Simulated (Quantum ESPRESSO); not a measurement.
# Be2C (Fm-3m) in Quantum ESPRESSO: further runs, part 2 of 2

Quantum ESPRESSO 7.5. The steps go on from the part before.

## Step 4: Dielectric tensor, PBEsol

The input, pw.in:

```
&CONTROL
  calculation = 'scf'
  prefix = 'pwscf'
  outdir = './tmp'
  pseudo_dir = './pseudo'
  tprnfor = .true.
  tstress = .true.
  disk_io = 'low'
/
&SYSTEM
  ibrav = 0
  A = 3.06177236
  nat = 3
  ntyp = 2
  ecutwfc = 88
  nbnd = 12
  occupations = 'smearing'
  smearing = 'fd'
  degauss = 0.00367493
/
&ELECTRONS
  conv_thr = 6d-10
  electron_maxstep = 120
  mixing_beta = 0.5
/
ATOMIC_SPECIES
C     12.0110 C.upf
Be     9.0122 Be.upf
CELL_PARAMETERS alat
   0.0000000000    0.7071067818    0.7071067818
   0.7071067818    0.0000000000    0.7071067818
   0.7071067818    0.7071067818    0.0000000000
ATOMIC_POSITIONS alat
C      0.0000000000    0.0000000000    0.0000000000
Be     1.0606601727    1.0606601727    1.0606601727
Be     0.3535533909    0.3535533909    0.3535533909
K_POINTS automatic
10 10 10 1 1 1
```

The input, scf2.in:

```
&CONTROL
  calculation = 'scf'
  prefix = 'pwscf'
  outdir = './tmp'
  pseudo_dir = './pseudo'
  tprnfor = .true.
  tstress = .true.
  disk_io = 'low'
/
&SYSTEM
  ibrav = 0
  A = 3.06177236
  nat = 3
  ntyp = 2
  ecutwfc = 88
  nbnd = 12
  occupations = 'fixed'
/
&ELECTRONS
  conv_thr = 1d-13
  electron_maxstep = 120
  mixing_beta = 0.5
  startingpot = 'file'
  startingwfc = 'file'
/
ATOMIC_SPECIES
C     12.0110 C.upf
Be     9.0122 Be.upf
CELL_PARAMETERS alat
   0.0000000000    0.7071067818    0.7071067818
   0.7071067818    0.0000000000    0.7071067818
   0.7071067818    0.7071067818    0.0000000000
ATOMIC_POSITIONS alat
C      0.0000000000    0.0000000000    0.0000000000
Be     1.0606601727    1.0606601727    1.0606601727
Be     0.3535533909    0.3535533909    0.3535533909
K_POINTS automatic
10 10 10 1 1 1
```

The input, ph.in:

```
dielectric of Be2C
&INPUTPH
  prefix = 'pwscf'
  outdir = './tmp'
  tr2_ph = 1d-18
  fildyn = 'dyn'
  niter_ph = 90
  alpha_mix(1) = 0.7
  epsil = .true.
  trans = .false.
  zeu = .true.
/
0.0000000000 0.0000000000 0.0000000000
```

Potentials or basis: PseudoDojo 0.4.1 SR PBEsol standard.

Run with:

```console
$ OMP_NUM_THREADS=1 pw.x -in pw.in > pw.out
$ OMP_NUM_THREADS=1 pw.x -in scf2.in > scf2.out
$ OMP_NUM_THREADS=1 ph.x -in ph.in > ph.out
```

pw.out:

```text
This program is part of the open-source Quantum ESPRESSO suite
     for quantum simulation of materials; please cite
[... 9 lines left out ...]
     --------------------
     sticks:   dense  smooth     PW     G-vecs:    dense   smooth      PW
     Sum         817     817    253                15353    15353    2733

     Using Slab Decomposition

     bravais-lattice index     =            0
     lattice parameter (alat)  =       5.7859  a.u.
     unit-cell volume          =     136.9621 (a.u.)^3
     number of atoms/cell      =            3
     number of atomic types    =            2
     number of electrons       =        12.00
     number of Kohn-Sham states=           12
     kinetic-energy cutoff     =      88.0000  Ry
     charge density cutoff     =     352.0000  Ry
     scf convergence threshold =      6.0E-10
     mixing beta               =       0.5000
     number of iterations used =            8  plain     mixing
     Exchange-correlation= PBESOL
                           (   1   4  10   8   0   0   0)

     celldm(1)=   5.785911  celldm(2)=   0.000000  celldm(3)=   0.000000
     celldm(4)=   0.000000  celldm(5)=   0.000000  celldm(6)=   0.000000

     crystal axes: (cart. coord. in units of alat)
               a(1) = (   0.000000   0.707107   0.707107 )
               a(2) = (   0.707107   0.000000   0.707107 )
               a(3) = (   0.707107   0.707107   0.000000 )

     reciprocal axes: (cart. coord. in units 2 pi/alat)
               b(1) = ( -0.707107  0.707107  0.707107 )
[... 26 lines left out ...]

     48 Sym. Ops., with inversion, found

   Cartesian axes

     site n.     atom                  positions (alat units)
         1        C      tau(   1) = (   0.0000000   0.0000000   0.0000000  )
         2        Be     tau(   2) = (   1.0606602   1.0606602   1.0606602  )
         3        Be     tau(   3) = (   0.3535534   0.3535534   0.3535534  )

     number of k points=   110  Fermi-Dirac smearing, width (Ry)=  0.0037

     Number of k-points >= 100: set verbosity='high' to print them.

     Dense  grid:    15353 G-vectors     FFT dimensions: (  36,  36,  36)

     Initial potential from superposition of free atoms

     starting charge      11.9996, renormalised to      12.0000
     Starting wfcs are    8 randomized atomic wfcs +    4 random wfcs

     Self-consistent Calculation

     iteration #  1     ecut=    88.00 Ry     beta= 0.50
     Davidson diagonalization with overlap
     ethr =  1.00E-02,  avg # of iterations =  5.9

     total energy              =     -67.54173666 Ry
     estimated scf accuracy    <       0.24311025 Ry
[... 43 lines left out ...]
     iteration #  8     ecut=    88.00 Ry     beta= 0.50
     Davidson diagonalization with overlap
     ethr =  8.19E-11,  avg # of iterations =  1.3

     End of self-consistent calculation

     Number of k-points >= 100: set verbosity='high' to print the bands.

     the Fermi energy is    10.6543 ev

!    total energy              =     -67.60007309 Ry
     estimated scf accuracy    <          4.3E-11 Ry
     smearing contrib. (-TS)   =      -0.00000000 Ry
     internal energy E=F+TS    =     -67.60007309 Ry

     The total energy is F=E-TS. E is the sum of the following terms:
     one-electron contribution =     -25.80638252 Ry
     hartree contribution      =       9.58944185 Ry
     xc contribution           =     -13.95347089 Ry
     ewald contribution        =     -37.42966153 Ry

     convergence has been achieved in   8 iterations

     Forces acting on atoms (cartesian axes, Ry/au):

     atom    1 type  1   force =     0.00000000    0.00000000    0.00000000
     atom    2 type  2   force =     0.00000000   -0.00000000   -0.00000000
     atom    3 type  2   force =     0.00000000    0.00000000    0.00000000

     Total force =     0.000000     Total SCF correction =     0.000000

     Computing stress (Cartesian axis) and pressure

          total   stress  (Ry/bohr**3)                   (kbar)     P=      -19.86
  -0.00013502  -0.00000000  -0.00000000          -19.86       -0.00       -0.00
  -0.00000000  -0.00013502  -0.00000000           -0.00      -19.86       -0.00
  -0.00000000  -0.00000000  -0.00013502           -0.00       -0.00      -19.86

=------------------------------------------------------------------------------=
   JOB DONE.
=------------------------------------------------------------------------------=
```

scf2.out:

```text
This program is part of the open-source Quantum ESPRESSO suite
     for quantum simulation of materials; please cite
[... 9 lines left out ...]
     --------------------
     sticks:   dense  smooth     PW     G-vecs:    dense   smooth      PW
     Sum         817     817    253                15353    15353    2733
[... 128 lines left out ...]
  -0.00013499  -0.00000000  -0.00000000          -19.86       -0.00       -0.00
  -0.00000000  -0.00013499  -0.00000000           -0.00      -19.86       -0.00
  -0.00000000  -0.00000000  -0.00013499           -0.00       -0.00      -19.86

=------------------------------------------------------------------------------=
   JOB DONE.
=------------------------------------------------------------------------------=
```

Wall time 2.2 min (1 thread of Intel Xeon 6975P-C (Granite Rapids), shared host); peak memory 0.08 GiB.

What came out:

| Item | Value |
| --- | --- |
| Free energy | -919.7458 eV |
| Pressure | -2.0 GPa |
| Electronic dielectric tensor (diagonal) | 7.00 |
| Born charges (mean of the diagonal) | C -3.08; Be +1.54 e |

Electronic dielectric tensor:
```
7.00 0.00 0.00
0.00 7.00 0.00
0.00 0.00 7.00
```

Born effective charge tensors (e):
atom 1, C
```
-3.08  0.00  0.00
 0.00 -3.08  0.00
 0.00  0.00 -3.08
```
atom 2, Be
```
1.54 0.00 0.00
0.00 1.54 0.00
0.00 0.00 1.54
```
atom 3, Be
```
1.54 0.00 0.00
0.00 1.54 0.00
0.00 0.00 1.54
```

## Step 5: Dielectric tensor, WC

pw.in: that of step 4 with these lines changed.

```diff
@@ -16,2 +16,3 @@
   nbnd = 12
+  input_dft = 'wc'
   occupations = 'smearing'
```

scf2.in: that of step 4 with these lines changed.

```diff
@@ -16,2 +16,3 @@
   nbnd = 12
+  input_dft = 'wc'
   occupations = 'fixed'
```

ph.in is that of step 4.

Potentials or basis: PseudoDojo 0.4.1 SR PBE standard.

Run with:

```console
$ OMP_NUM_THREADS=1 pw.x -in pw.in > pw.out
$ OMP_NUM_THREADS=1 pw.x -in scf2.in > scf2.out
$ OMP_NUM_THREADS=1 ph.x -in ph.in > ph.out
```

pw.out:

```text
This program is part of the open-source Quantum ESPRESSO suite
     for quantum simulation of materials; please cite
         "P. Giannozzi et al., J. Phys.:Condens. Matter 21 395502 (2009);
         "P. Giannozzi et al., J. Phys.:Condens. Matter 29 465901 (2017);
         "P. Giannozzi et al., J. Chem. Phys. 152 154105 (2020);
     in publications or presentations arising from this work. More details at

     IMPORTANT: XC functional enforced from input :
     Exchange-correlation= WC
                           (   1   4  11   4   0   0   0)
     Any further DFT definition will be discarded
     Please, verify this is what you really want

     Message from routine setup:
     using ibrav=0 with symmetry is DISCOURAGED, use correct ibrav instead

     G-vector sticks info
     --------------------
     sticks:   dense  smooth     PW     G-vecs:    dense   smooth      PW
     Sum         817     817    253                15353    15353    2733

     Using Slab Decomposition

     bravais-lattice index     =            0
     lattice parameter (alat)  =       5.7859  a.u.
     unit-cell volume          =     136.9621 (a.u.)^3
     number of atoms/cell      =            3
     number of atomic types    =            2
     number of electrons       =        12.00
     number of Kohn-Sham states=           12
     kinetic-energy cutoff     =      88.0000  Ry
     charge density cutoff     =     352.0000  Ry
     scf convergence threshold =      6.0E-10
     mixing beta               =       0.5000
     number of iterations used =            8  plain     mixing
[... 41 lines left out ...]

   Cartesian axes

     site n.     atom                  positions (alat units)
         1        C      tau(   1) = (   0.0000000   0.0000000   0.0000000  )
         2        Be     tau(   2) = (   1.0606602   1.0606602   1.0606602  )
         3        Be     tau(   3) = (   0.3535534   0.3535534   0.3535534  )

     number of k points=   110  Fermi-Dirac smearing, width (Ry)=  0.0037

     Number of k-points >= 100: set verbosity='high' to print them.

     Dense  grid:    15353 G-vectors     FFT dimensions: (  36,  36,  36)

     Initial potential from superposition of free atoms

     starting charge      11.9996, renormalised to      12.0000
     Starting wfcs are    8 randomized atomic wfcs +    4 random wfcs

     Self-consistent Calculation

     iteration #  1     ecut=    88.00 Ry     beta= 0.50
     Davidson diagonalization with overlap
     ethr =  1.00E-02,  avg # of iterations =  5.9

     total energy              =     -67.71546612 Ry
     estimated scf accuracy    <       0.24908727 Ry
[... 43 lines left out ...]
     iteration #  8     ecut=    88.00 Ry     beta= 0.50
     Davidson diagonalization with overlap
     ethr =  7.64E-11,  avg # of iterations =  1.2

     End of self-consistent calculation

     Number of k-points >= 100: set verbosity='high' to print the bands.

     the Fermi energy is    10.6836 ev

!    total energy              =     -67.77514964 Ry
     estimated scf accuracy    <          4.2E-11 Ry
     smearing contrib. (-TS)   =      -0.00000000 Ry
     internal energy E=F+TS    =     -67.77514963 Ry

     The total energy is F=E-TS. E is the sum of the following terms:
     one-electron contribution =     -25.88079077 Ry
     hartree contribution      =       9.60766737 Ry
     xc contribution           =     -14.07236471 Ry
     ewald contribution        =     -37.42966153 Ry

     convergence has been achieved in   8 iterations

     Forces acting on atoms (cartesian axes, Ry/au):

     atom    1 type  1   force =    -0.00000000    0.00000000   -0.00000000
     atom    2 type  2   force =    -0.00000000   -0.00000000    0.00000000
     atom    3 type  2   force =     0.00000000    0.00000000   -0.00000000

     Total force =     0.000000     Total SCF correction =     0.000000

     Computing stress (Cartesian axis) and pressure

          total   stress  (Ry/bohr**3)                   (kbar)     P=       -2.37
  -0.00001610  -0.00000000  -0.00000000           -2.37       -0.00       -0.00
  -0.00000000  -0.00001610  -0.00000000           -0.00       -2.37       -0.00
  -0.00000000  -0.00000000  -0.00001610           -0.00       -0.00       -2.37

=------------------------------------------------------------------------------=
   JOB DONE.
=------------------------------------------------------------------------------=
```

scf2.out:

```text
This program is part of the open-source Quantum ESPRESSO suite
     for quantum simulation of materials; please cite
         "P. Giannozzi et al., J. Phys.:Condens. Matter 21 395502 (2009);
         "P. Giannozzi et al., J. Phys.:Condens. Matter 29 465901 (2017);
         "P. Giannozzi et al., J. Chem. Phys. 152 154105 (2020);
[... 144 lines left out ...]
  -0.00000000  -0.00001607  -0.00000000           -0.00       -2.36       -0.00
  -0.00000000  -0.00000000  -0.00001607           -0.00       -0.00       -2.36

=------------------------------------------------------------------------------=
   JOB DONE.
=------------------------------------------------------------------------------=
```

Run time: 2.3 min. Hardware: 1 thread of Intel Xeon 6975P-C (Granite Rapids), shared host; peak memory 0.08 GiB.

Results:

- Free energy: -922.1279 eV
- Pressure: -0.2 GPa
- Electronic dielectric tensor (diagonal): 6.98
- Born charges (mean of the diagonal): C -3.09; Be +1.54 e

Levels at points of the mesh, in eV from the valence-band top:
```csv
k point,band 4,band 5,band 6,band 7,band 8,band 9
"(0.05, 0.05, 0.05)",-0.31,0.00,0.00,4.38,4.38,4.53
```

Electronic dielectric tensor:
```
6.98 0.00 0.00
0.00 6.98 0.00
0.00 0.00 6.98
```

Born effective charge tensors (e):
atom 1, C
```
-3.09  0.00  0.00
 0.00 -3.09  0.00
 0.00  0.00 -3.09
```
atom 2, Be
```
1.54 0.00 0.00
0.00 1.54 0.00
0.00 0.00 1.54
```
atom 3, Be
```
1.54 0.00 0.00
0.00 1.54 0.00
0.00 0.00 1.54
```

Caveat: the potentials were made for another functional, which shifts forces and pressure.

## Step 6: Overview

| level | potentials or basis | form of the LDA correlation | pressure (GPa) |
| --- | --- | --- | --- |
| LDA | PseudoDojo 0.4.1 SR LDA standard | PW92 | -8.4 |
| PBE | PseudoDojo 0.4.1 SR PBE standard | - | 0.6 |
| PBEsol | PseudoDojo 0.4.1 SR PBEsol standard | - | -2.0 |
| WC | PseudoDojo 0.4.1 SR PBE standard | - | -0.2 |

Alike in all rows: task dielectric tensor; no spin polarisation; cell as given; k mesh 10 × 10 × 10, shifted; cutoff (eV) 1197; smearing fermi-dirac 0.05 eV.

Caveats: the cell is more than 3 GPa from zero pressure, which shifts response properties (some runs); the potentials were made for another functional, which shifts forces and pressure (some runs).

Absolute energies hang on the potentials; compare differences alone.
